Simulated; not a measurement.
The system is In.

```xyz
2
Lattice="3.3355 0.0000 0.0000 -1.6677 2.8886 0.0000 0.0000 0.0000 5.5091" Properties=species:S:1:pos:R:3 pbc="T T T"
In    1.6677    0.9629    4.1319
In    0.0000    1.9257    1.3773
```

This isn't the form of In at room conditions, which is tetragonal.

```yaml
Program: an electronic-structure code
Task: relaxation of cell and atoms
Functional: HF
Potentials_or_basis: built-in PAW
Cutoff: "420 eV (not typed: the program's choice for these potentials)"
k_mesh: 5 × 5 × 3
Occupations: fermi-dirac, width 0.05 eV
Spin: no spin polarisation
```

At the start: volume 26.54 Å³/atom.

How do energy, volume and symmetry change on relaxing?

It ends after 5 steps and the volume is 30.83 Å³/atom (+16.1 %); space group P6_3/mmc (No. 194, to 0.05 Å).

Step by step:
```tsv
step	energy change (eV)	largest force (eV/Å)	volume (Å³)
1	0.0000	0.0000	53.08
2	-0.1314	0.0000	60.59
3	-0.1340	0.0000	61.44
4	-0.1341	0.0000	61.65
5	-0.1352	0.0000	61.65
```

Final structure:
```cif
data_structure
_symmetry_space_group_name_H-M 'P 1'
_symmetry_Int_Tables_number 1
_cell_length_a 3.4860
_cell_length_b 3.4860
_cell_length_c 5.8581
_cell_angle_alpha 90.000
_cell_angle_beta 90.000
_cell_angle_gamma 120.000
_cell_volume 61.65
loop_
_atom_site_label
_atom_site_type_symbol
_atom_site_fract_x
_atom_site_fract_y
_atom_site_fract_z
_atom_site_occupancy
In1 In 0.66667 0.33333 0.75000 1
In2 In 0.33333 0.66667 0.25000 1
```

Caveat: the k mesh is coarse (spacing up to 0.44 Å⁻¹), so the values aren't converged, least of all with exact exchange; the volume moved by over 15 %; the plane-wave basis is chosen anew once the cell has moved, so the energies of steps on either side of that aren't comparable; the PAW data sets come from PBE, with cores solved anew for the run's functional, which leaves a small shift of forces and pressure.

Cost: the HF cell relaxation behind this (2 atoms in its input) needed 35 s on one NVIDIA H100 GPU, with 2 threads of AMD EPYC 7R13 (Zen 3). The host was shared with other jobs. The program was a development build.
